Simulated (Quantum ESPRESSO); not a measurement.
Input of a Quantum ESPRESSO 7.5 run:

File pw.in:

```
&CONTROL
  calculation = 'scf'
  prefix = 'pwscf'
  outdir = './tmp'
  pseudo_dir = './pseudo'
  tprnfor = .true.
  tstress = .true.
  disk_io = 'nowf'
/
&SYSTEM
  ibrav = 0
  nat = 1
  ntyp = 1
  ecutwfc = 65
  ecutrho = 780
  nbnd = 16
  occupations = 'smearing'
  smearing = 'fd'
  degauss = 0.00367493
  nspin = 2
  starting_magnetization(1) = 0.2667
/
&ELECTRONS
  conv_thr = 2d-10
  electron_maxstep = 120
  mixing_beta = 0.3
/
ATOMIC_SPECIES
Mn    54.9380 mn_pbe_v1.5.uspp.F.UPF
CELL_PARAMETERS angstrom
  -1.5405700000    1.4943510000    1.5355400000
   1.5252620000   -1.5216540000    1.5475350000
   1.5801270000    1.5612110000   -1.5628430000
ATOMIC_POSITIONS crystal
Mn    -0.0393260000   -0.0327630000   -0.0306660000
K_POINTS automatic
12 12 12 0 0 0
```

Potentials or basis: SSSP 1.3 efficiency PBE.

Run with:

```bash
$ OMP_NUM_THREADS=1 pw.x -in pw.in > pw.out
```

**Question.** Predict the site moments.

**Answer.** Mn +3.01 μB.

**Question.** Estimate the absolute moment.

**Answer.** 3.11 μB per cell.

**Question.** Estimate the pressure.

**Answer.** -9.3 GPa.

**Question.** What does it give for the net moment?

**Answer.** 3.09 μB per cell.

Stress tensor (GPa, compression positive):
```
-8.92 -1.89  0.71
-1.89 -9.70  1.28
 0.71  1.28 -9.25
```

Caveat: the cell was measured hot, at 1413 K.

The PBE single point behind this took 9.6 min of wall time on one thread of Intel Xeon Platinum 8488C (Sapphire Rapids). The host was shared with other jobs.
